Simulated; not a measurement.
## MnRh: equation of state with LDA

Crystal: MnRh.

```
Rh Mn
1.0
     3.04400    0.00000    0.00000
     0.00000    3.04400    0.00000
     0.00000    0.00000    3.04400
Rh Mn
1 1
Cartesian
  1.5220 1.5220 1.5220
  0.0000 0.0000 0.0000
```

```yaml
Program: an electronic-structure code
Task: equation of state
Functional: LDA
Potentials_or_basis: all-electron LAPW, scalar-relativistic
Basis_error_allowed: 0.001 eV/atom
k_mesh: 9 × 9 × 9
Occupations: fermi-dirac, width 0.05 eV
Spin: collinear spin, ferromagnetic start
Starting_moments: "[0.6, 4.0] μB"
```

```json
{
  "Equilibrium volume": "12.87 Å³/atom (rough: see the caveat)",
  "Bulk modulus": "219 GPa (rough)"
}
```

Energy against volume, from the lowest point:
```tsv
volume (Å³/atom)	energy (meV/atom)
13.257	0.00
13.539	14.32
13.821	34.91
14.103	61.23
14.385	92.70
14.667	128.67
14.949	168.56
```

All runs of the series together: 87 s on 2 threads of Arm Neoverse V2, with other jobs on the host.

Caveat: the minimum lies near or beyond the end of the volumes run.
